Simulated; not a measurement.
AlCo under changes of volume

One of the cells (11.430 Å³/atom); the others are scaled copies at fixed shape and fractional positions:

```
Co Al
1.0
     2.83808    0.00000    0.00000
     0.00000    2.83808    0.00000
     0.00000    0.00000    2.83808
Co Al
1 1
Cartesian
  1.4190 1.4190 1.4190
  0.0000 0.0000 0.0000
```

The cell is a database's computed one.

| Item | Value |
| --- | --- |
| Program | unnamed code |
| Functional | r2SCAN |
| Potentials or basis | all-electron LAPW, scalar-relativistic |
| Cutoff | 264 eV (chosen from the basis error) |
| Basis error allowed | 0.001 eV/atom |
| k mesh | 9 × 9 × 9 |
| Occupations | fermi-dirac, width 0.05 eV |
| Spin | collinear spin, ferromagnetic start |
| Starting moments | [2.0, 0.0] μB |

```csv
volume (Å³/atom),energy over the lowest point (meV/atom),pressure (GPa)
10.982,4.27,5.2
11.206,0.00,1.0
11.430,1.38,-2.8
11.654,?,?
11.878,18.41,-8.6
```

Problem. What does the run at 11.654 Å³/atom give?

Solution. Energy over the lowest point 8.40 meV/atom; pressure -5.6 GPa.

Worked out: A Birch-Murnaghan fit of order 2 (a polynomial in V^(-2/3)) to the other rows has its minimum at 11.26 Å³/atom with B0 = V·E''(V) = 193 GPa. It gives 7.62 meV/atom at 11.654 Å³/atom, against the run's 8.40, and -dE/dV = -6.2 GPa, against -5.6.

Energies are extrapolated to zero smearing.

Caveats: the starting moments weren't kept (some runs).

Time and hardware: 5 timed runs behind this (r2SCAN single point; inputs of 2 atoms) needed 11 to 20 s of wall time each (median 11 s), on 2 threads of Intel Xeon 6975P-C (Granite Rapids). Launch command: `dft run input.yaml --threads 2 --pin off --max-ram 6144MiB --backend cpu --events-out ev --progress --plain --runs-dir out`. The hosts were shared, so the times are rough. The program was a development build.
